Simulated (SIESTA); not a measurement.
# SnS under changes of volume

One of the cells (24.877 Å³/atom); the others are scaled copies at fixed shape and fractional positions:

```
CELL_PARAMETERS angstrom
0.00000 2.91921 2.91921
2.91921 0.00000 2.91921
2.91921 2.91921 0.00000
ATOMIC_POSITIONS crystal
Sn 0.50000 0.50000 0.50000
S 0.00000 0.00000 0.00000
```

Measurements of this composition are mostly on another form, of space group No. 62.

| Quantity | Value |
| --- | --- |
| Program | SIESTA 5.4.2 |
| Functional | PBEsol |
| Potentials or basis | PseudoDojo 0.4 standard (PBEsol files) |
| Basis | DZP (energy shift 0.003 Ry; two zetas on semicore shells) |
| Grid cutoff | 500 Ry |
| Energy shift | 0.003 Ry |
| k mesh | 8 × 8 × 8 |
| Occupations | fermi-dirac, width 0.05 eV |
| Spin | no spin polarisation |

| volume (Å³/atom) | energy over the lowest point (meV/atom) | pressure (GPa) | gap on the mesh (eV) |
| --- | --- | --- | --- |
| 22.926 | 10.07 | 3.1 | 0.73 |
| 23.413 | 2.86 | 1.6 | 0.70 |
| 23.901 | 0.00 | 0.3 | 0.68 |
| 24.877 | 5.21 | -2.0 | 0.56 |
| 25.365 | ? | ? | ? |
| 25.852 | 22.97 | -3.8 | 0.39 |

What does the run at 25.365 Å³/atom give?

Energy over the lowest point 12.70 meV/atom; pressure -2.9 GPa; gap on the mesh 0.47 eV.

Worked out: A Birch-Murnaghan fit of order 3 (a polynomial in V^(-2/3)) to the other rows has its minimum at 24.02 Å³/atom with B0 = V·E''(V) = 60 GPa and B' = 4.1. It gives 12.70 meV/atom at 25.365 Å³/atom, against the run's 12.70, and -dE/dV = -2.9 GPa, against -2.9. A parabola through the other rows of the gap, of slope -4.42 eV per unit of ln V there, gives 0.48 eV, against the run's 0.47.

Energies are extrapolated to zero smearing.

Caveats: spin-orbit coupling is left out, which moves the levels of the heavy elements; the basis of atomic orbitals isn't converged, which shifts pressures, moduli and gaps.

A mesh can miss the band edges.

Run times: 6 timed runs behind this (PBEsol single point; inputs of 2 atoms) took 27 to 31 s of wall time each (median 28 s), on one thread of Arm Neoverse V1. Launch command: `siesta SnS.fdf > SnS.out 2>&1`. The hosts were shared, so the times are rough.
